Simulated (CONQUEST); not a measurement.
**InAs under changes of volume**

One of the cells (28.529 Å³/atom); the others are scaled copies at fixed shape and fractional positions:

```
In As
1.0
     4.31140    0.00000    0.00000
     0.00000    7.08879    0.00000
     0.00000    0.00000    7.46756
In As
4 4
Cartesian
  0.0000 0.0042 4.9784
  2.1557 0.0042 1.2446
  0.0000 3.5486 2.4892
  2.1557 3.5486 6.2230
  0.0000 2.6577 4.9784
  2.1557 2.6577 1.2446
  0.0000 6.2021 2.4892
  2.1557 6.2021 6.2230
```

Measurements of this composition are mostly on another form, of space group No. 216.

| Quantity | Value |
| --- | --- |
| Program | CONQUEST 1.3 |
| Functional | LDA |
| Potentials or basis | PseudoDojo NC LDA, DZP, grid of 48 × 72 × 72 points |
| k mesh | 6 × 4 × 4 |
| Occupations | fermi-dirac, width 0.05 eV |
| Spin | no spin polarisation |

| volume (Å³/atom) | energy over the lowest point (meV/atom) | pressure (GPa) | largest force (eV/Å) |
| --- | --- | --- | --- |
| 26.817 | 3.85 | 1.8 | 0.024 |
| 27.387 | 0.00 | 0.4 | 0.018 |
| 27.958 | 0.83 | -0.8 | 0.013 |
| 28.529 | 5.69 | -1.9 | 0.010 |
| 29.099 | 14.39 | -2.9 | 0.011 |
| 29.670 | ? | ? | ? |
| 30.240 | 40.96 | -4.5 | 0.008 |

Problem. What does the run at 29.670 Å³/atom give?

Solution. Energy over the lowest point 26.24 meV/atom; pressure -3.8 GPa; largest force 0.003 eV/Å.

Worked out: A Birch-Murnaghan fit of order 3 (a polynomial in V^(-2/3)) to the other rows has its minimum at 27.57 Å³/atom with B0 = V·E''(V) = 61 GPa and B' = 4.8 at fixed shape and positions, which overstates the stiffness. It gives 26.23 meV/atom at 29.670 Å³/atom, against the run's 26.24, and -dE/dV = -3.8 GPa, against -3.8.

Energies are extrapolated to zero smearing.

Caveats: the basis of atomic orbitals isn't converged, which shifts pressures, moduli and gaps.

Time and hardware: 7 timed runs behind this (LDA equation of state) took 1.7 to 2.5 min of wall time each (median 2.1 min), on one thread of AMD EPYC 7R13 (Zen 3). Launch command: `Conquest`. The hosts were shared with other jobs.
